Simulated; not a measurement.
Level of theory: DFT PBE, scalar-relativistic, plane waves, PAW. Settings: cutoff 420 eV, Γ-centred meshes spaced at most about 0.3 Å⁻¹, and about 0.25 Å⁻¹ or finer for metals (2π included), Gaussian smearing. No spin polarisation.

These are static total energies at zero pressure.

Problem. Which of these relaxed structures of BaB6 is the lowest in energy?
1.

Space group P6/mmm (No. 191). a = 5.095 Å, b = 5.095 Å, c = 5.235 Å, α = 90.00°, β = 90.00°, γ = 120.00°
```csv
atom,site,symmetry,x,y,z
Ba,1a,6/mmm,0.0000,0.0000,0.0000
B,6k,m2m,0.3358,0.0000,0.5000
```

2.

Space group P4/mmm (No. 123). a = 4.081 Å, b = 4.081 Å, c = 4.544 Å, α = 90.00°, β = 90.00°, γ = 90.00°
| atom | site | symmetry | x | y | z |
| --- | --- | --- | --- | --- | --- |
| Ba | 1c | 4/mmm | 0.5000 | 0.5000 | 0.0000 |
| B | 4k | m.2m | 0.2227 | 0.2227 | 0.5000 |
| B | 2g | 4mm | 0.0000 | 0.0000 | 0.7840 |

3.

Space group P6/mmm (No. 191). a = 3.428 Å, b = 3.428 Å, c = 9.703 Å, α = 90.00°, β = 90.00°, γ = 120.00°
```
atom  site  symmetry       x       y       z
  Ba    1a     6/mmm  0.0000  0.0000  0.0000
   B    6i       2mm  0.5000  0.0000  0.2652
```

4.

Space group Pm-3m (No. 221). a = 4.269 Å, b = 4.269 Å, c = 4.269 Å, α = 90.00°, β = 90.00°, γ = 90.00°
| atom | site | symmetry | x | y | z |
| --- | --- | --- | --- | --- | --- |
| Ba | 1a | m-3m | 0.0000 | 0.0000 | 0.0000 |
| B | 6f | 4m.m | 0.2052 | 0.5000 | 0.5000 |

Solution. 4. The next of these, cell 2, lies 0.83 eV/atom higher. Counting B atoms around Ba (those within 1.25 times the shortest such distance or 1.15 times the sum of covalent radii; a plus sign parts nearer from farther groups): cell 4 has Ba 24; cell 2 has Ba 8+8; cell 1 has Ba 12; cell 3 has Ba 12. Cell 4 holds B–B bonds in all directions (shortest 1.75 Å); cell 2 holds B–B chains (shortest 1.82 Å); cell 1 holds B–B nets (shortest 1.67 Å); cell 3 holds B–B nets (shortest 1.71 Å). Origin: cell 1, cell 2 and cell 3, invented; cell 4, reached from a Materials Project cell.

The k mesh leaves some 4 meV/atom of noise in the energy of each metallic cell. Weakly bound directions are ill-defined at this level, which has no dispersion term (P6/mmm at 14.1 Å³/atom), and this can change margins and order among such cells. Cells relaxed within their symmetry can be saddle points. Some candidate types were left out of the draw beforehand, so a known form may be missing.
